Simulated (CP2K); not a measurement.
TaRu in CP2K: convergence with eps scf

The system is TaRu.

```
Ta Ru
1.0
     2.86693    0.00000    0.00000
    -0.95818    2.70207    0.00000
     0.00000    0.00000    4.16242
Ta Ru
1 1
Direct
  0.50000 0.50000 0.50000
  0.00000 0.00000 0.00000
```

The cell comes from a database or a generator and needn't be the stable form of this composition.

```yaml
Program: CP2K 2026.2
Task: single point
Functional: PBEsol
Potentials_or_basis: GTH_POTENTIALS Ta GTH-PBE-q13, Ru GTH-PBE-q16; DZVP-MOLOPT-SR-GTH basis
Density_cutoff: 6123 eV
k_mesh: 8 × 8 × 5
Occupations: fermi-dirac, width 0.01 eV
Spin: no spin polarisation
```

These are the settings of the first run; the series varies eps scf, with any setting tied to it.

Hardware: 1 thread of Arm Neoverse V1, with other jobs on the host.

```tsv
eps scf	energy less the tightest run, at zero smearing (meV/atom)	SCF cycles	CPU time (s)	peak memory (GiB)
1.0E-3	0.02	9	56	0.29
1.0E-4	0.00	12	70	0.29
1.0E-5	0.00	13	74	0.29
1.0E-6	0.00	15	83	0.29
1.0E-7	0.00	17	93	0.29
1.0E-8	0.00	20	110	0.29
```

Against the tightest run, the energy stays within 1 meV/atom from 1.0E-3 on. The tightest run that finished is the yardstick and may itself not be fully converged.

Caveat, for the tightest run too: the basis of atomic orbitals isn't converged, which shifts pressures, moduli and gaps. Spin-orbit coupling is left out, which matters for the levels of Ta.
